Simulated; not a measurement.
## SnS with Sb replacing Sn — gradients around a point defect

Defect: Sb replacing Sn, cell charge +1, 54 atoms; a supercell of SnS (rock salt type, Fm-3m) built from a computed structure from the Materials Project (it need not be an observed phase), with the ions relaxed around the defect (PBE).

```cif
data_Sn26SbS27
_symmetry_space_group_name_H-M 'Fm-3m'
_symmetry_Int_Tables_number 225
_cell_length_a 17.4318
_cell_length_b 17.4318
_cell_length_c 17.4318
_cell_angle_alpha 90.000
_cell_angle_beta 90.000
_cell_angle_gamma 90.000
loop_
_atom_site_label
_atom_site_type_symbol
_atom_site_symmetry_multiplicity
_atom_site_Wyckoff_symbol
_atom_site_fract_x
_atom_site_fract_y
_atom_site_fract_z
Sb Sb 4 b 0.5000 0.0000 0.0000
Sn2 Sn 48 i 0.6671 0.1671 0.0000
Sn5 Sn 32 f 0.8330 0.1670 0.1670
Sn15 Sn 24 e 0.0000 0.5000 0.3331
S28 S 32 f 0.3333 0.8333 0.8333
S29 S 24 e 0.5000 0.0000 0.8378
S33 S 48 h 0.8335 0.1665 0.0000
S54 S 4 a 0.0000 0.5000 0.5000
```

One atom of each set is listed; the run and its k-mesh use a cell of 54 atoms with edges of 12.33, 12.33, 12.33 Å.

Computed with an electronic-structure code: DFT, PBE, plane waves and PAW, scalar-relativistic, 420 eV cutoff, Γ-centred 2×2×2 k-points, Fermi–Dirac smearing 0.01 eV, cell charge +1.

Conventions: |V_zz| ≥ |V_yy| ≥ |V_xx|, η = (V_xx − V_yy)/V_zz, C_Q = eQV_zz/h.

Moments used: Q(121Sb) = -543.0 mb; Q(33S) = -69.40 mb. A dash for C_Q marks nuclei without such a moment.

**Question.** List the sites by distance from the defect with their parameters.

**Answer.** The run is not spin-polarised.

```json
{"site": "Sb", "atoms alike": "1", "distance (Å)": "0.00", "V_zz (10²¹ V/m²)": "0.00", "η": "–", "C_Q (MHz)": "0"}
{"site": "S29", "atoms alike": "6", "distance (Å)": "2.83", "V_zz (10²¹ V/m²)": "2.92", "η": "0.00", "C_Q (MHz)": "-4.90"}
{"site": "Sn2", "atoms alike": "12", "distance (Å)": "4.12", "V_zz (10²¹ V/m²)": "-0.52", "η": "0.13", "C_Q (MHz)": "–"}
{"site": "S28", "atoms alike": "8", "distance (Å)": "5.03", "V_zz (10²¹ V/m²)": "-0.027", "η": "0.00", "C_Q (MHz)": "0.046"}
{"site": "Sn15", "atoms alike": "6", "distance (Å)": "5.81", "V_zz (10²¹ V/m²)": "2.11", "η": "0.00", "C_Q (MHz)": "–"}
{"site": "S33", "atoms alike": "12", "distance (Å)": "6.50", "V_zz (10²¹ V/m²)": "-0.41", "η": "0.21", "C_Q (MHz)": "0.689"}
{"site": "Sn5", "atoms alike": "8", "distance (Å)": "7.12", "V_zz (10²¹ V/m²)": "-0.013", "η": "0.00", "C_Q (MHz)": "–"}
{"site": "S54", "atoms alike": "1", "distance (Å)": "8.72", "V_zz (10²¹ V/m²)": "0.00", "η": "–", "C_Q (MHz)": "0"}
```

In the pure host every site is cubic and has no gradient, so all of these come from the defect and its images; values under about 0.05 can also be noise of the relaxation.

The impurity has 6 S at 2.83 Å, 12 Sn at 4.12 Å.

The defect repeats with the cell of 54 atoms, so it feels its images. S33, Sn5 and S54 lie about as near to a second image as to the first, so V_zz and η there (zeros too) aren't those beside a lone defect. The relaxation keeps the site symmetry m-3m of the start, so the impurity can't leave its site; a start off the site could end lower. A uniform background compensates the cell's charge. Without spin–orbit coupling (the program notes it for Sn) the gradients can shift by some per cent, and by up to a factor of two as the program warns. With a gap of 0.6 eV on this mesh, small gradients can still move by 0.1 × 10²¹ V/m² or more as the k-mesh gets denser.

The relaxation (4 steps) took 92 s of wall time (6 min of CPU time) and 6.5 GiB at its peak, on 4 threads of Arm Neoverse V2 (aarch64; 8 cores open to the job, memory cap 8.0 GiB, no GPU), a shared host with a load of 0.6 a core.
